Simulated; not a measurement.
## NbP: the effect of functional

Crystal: NbP.

```
CELL_PARAMETERS angstrom
-1.65229 1.65229 5.66253
1.65229 -1.65229 5.66253
1.65229 1.65229 -5.66253
ATOMIC_POSITIONS crystal
Nb 0.24988 0.74988 0.50000
Nb 0.49988 0.49988 0.00000
P 0.83275 0.33275 0.50000
P 0.08275 0.08275 0.00000
```

The cell is a database's computed one.

The cell isn't the ideal one: volume scaled by 0.96.

Alike in all runs:

| Quantity | Value |
| --- | --- |
| Program | unnamed code |
| Task | single point |
| Potentials or basis | all-electron LAPW, scalar-relativistic |
| Cutoff | 214 eV (chosen from the basis error) |
| Basis error allowed | 0.002 eV/atom |
| k mesh | 11 × 11 × 11 |
| Occupations | fermi-dirac, width 0.05 eV |
| Spin | no spin polarisation |

Q: One run gave: pressure -1.7 GPa; largest force 0.03 eV/Å. Which functional did it use?
A. PBEsol
B. LDA
C. r2SCAN

A: B.

| functional | pressure (GPa) | largest force (eV/Å) |
| --- | --- | --- |
| LDA | -1.7 | 0.03 |
| PBEsol | 1.5 | 0.03 |
| r2SCAN | 6.8 | 0.01 |

Wall-clock times with 4 atoms in the input: PBEsol single point, 78 s on 2 threads of Arm Neoverse V2; LDA single point, 89 s on 2 threads of Arm Neoverse V1; r2SCAN single point, 96 s on 2 threads of Arm Neoverse V1. Each time covers all that its run computed. The hosts were shared with other jobs. The program was a development build.
